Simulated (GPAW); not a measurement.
Runs of GPAW 26.7.0 on Si2Ni. The structure is cubic, space group Fm-3m (No. 225). The conventional cell has a = 5.406 Å, b = 5.406 Å, c = 5.406 Å, α = 90.00°, β = 90.00°, γ = 90.00°. Around Ni (site symmetry m-3m) lie 8 Si at 2.34 Å. Around Si (site symmetry -43m) lie 4 Ni at 2.34 Å. 

```tsv
task	level	potentials or basis	cell	k mesh	smearing	optimizer	fmax	max steps	convergence	band path	gap on the mesh (eV)	pressure (GPa)	moment (μB)	relaxed volume (Å³/atom)
relaxation of cell and atoms	revPBE+D4	the program's PAW data sets (release 1.2.1) made for this functional, pw	relaxed	9 × 9 × 9	fermi-dirac 0.05 eV	BFGS	0.02 eV/Å	40	density=1e-05 forces=0.0001	-	none	0.0	0.00	12.93
relaxation of cell and atoms	PBEsol+D3	PAW data sets generated in the run's folder for this functional, pw	relaxed	7 × 7 × 7	fermi-dirac 0.05 eV	BFGS	0.02 eV/Å	60	density=1e-05 forces=0.0001	-	none	0.1	0.00	12.87
band structure	PBEsol	PAW data sets generated in the run's folder for this functional, pw	as given	9 × 9 × 9	fermi-dirac 0.05 eV	-	-	-	-	GXWKGLUWLK,UX	-	(b)	0.00	-
single point	PBE	GPAW PAW data sets (gpaw-data 1.2.1), pw	as given	9 × 9 × 9	gaussian 0.011 eV	-	-	-	-	-	none	(a)	0.00	-
relaxation of cell and atoms	PBEsol+D3(BJ)+ATM	PAW data sets generated in the run's folder for this functional, pw	relaxed	7 × 7 × 7	fermi-dirac 0.05 eV	BFGS	0.02 eV/Å	60	density=1e-05 forces=0.0001	-	none	0.1	0.00	12.84
```

Alike in all rows: spin collinear, ferromagnetic start; cutoff (eV) 600.

Problem. Fill in the values left out.

Solution. (a) 5.3; (b) 0.4.

Caveats: the stock nickel data set gives pressures a few GPa off other programs; each step starts from the last one's moments, so a moment once lost doesn't come back (some runs); the real-space grid changes only in steps as the cell moves (some runs); pairwise dispersion overbinds metals, which lowers pressure and volume (some runs).

A k mesh can miss the band edges.

A gap of «none» marks a metal or a gap under the smearing width.

Not every run made on this cell is shown here.

Timing: 5 timed runs behind this (inputs of 3 atoms) took 63 s to 5.8 min of wall time each (median 89 s), on one thread of various Arm Neoverse and Intel Xeon processors. Of these: PBE single point, 63 s; PBEsol band structure, 85 s; PBEsol+D3 cell relaxation, 89 s; revPBE+D4 cell relaxation, 5.8 min. Each time covers all that its run computed. The hosts were shared with other jobs, which can slow a run.
